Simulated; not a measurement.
Bulk crystal (Bi₂Pd) after relaxation:

```
Bi Pd
1.0
    -1.68333    1.68333    6.35669
     1.68333   -1.68333    6.35669
     1.68333    1.68333   -6.35669
Bi Pd
2 1
Direct
  0.36055 0.36055 0.00000
  0.63945 0.63945 0.00000
  0.00000 0.00000 0.00000
```

Miller indices refer to the conventional cell of I4/mmm (No. 139), a = 3.367 Å, b = 3.367 Å, c = 12.713 Å, α = 90.00°, β = 90.00°, γ = 90.00°.

Consider the (001) slab of 6 planes, 9.9 Å thick with 15 Å of vacuum as cut; outer planes Bi (top) and Bi (bottom), all atoms relaxed.

Method: DFT PBE+D3(BJ), scalar-relativistic, plane waves, PAW. Plane waves to 420 eV, a k mesh through Γ of 10×10×1 on the computed 6-atom cell and Gaussian smearing (0.10 eV); no spin polarisation. A dipole correction removes the field between periodic images along c.

(1) Estimate the surface energy (mean of both faces).

(2) Estimate the work function.

(3) The top two planes lie 1.773 Å apart in the bulk. How does relaxation change this?

Slabs this thin can still miss converged surface energies by a few hundredths of a J/m² and work functions by about a tenth of an eV.

Spin-orbit coupling is left out, which matters for the bands of heavy elements.

## Answers

(1) 0.56 J/m².

(2) 3.68 eV.

(3) The spacing becomes 1.765 Å (-0.5 %).

γ = (E_slab − N·E_bulk)/2A = 0.795 eV / (2 × 11.33 Å²) = 35.1 meV/Å² = 0.56 J/m², with N = 6 atoms.

Wall time of the runs, where recorded: PBE+D3(BJ) single point (2 runs, 3 to 6 atoms), 13 to 17 s each; PBE+D3(BJ) relaxation (6 atoms), 79 s; PBE+D3(BJ) cell relaxation (3 atoms), 3.4 min. They ran on 2 threads of Arm Neoverse V2. The times give a sense of scale, and aren't a controlled comparison. The hosts were shared with other jobs. The program was a development build.
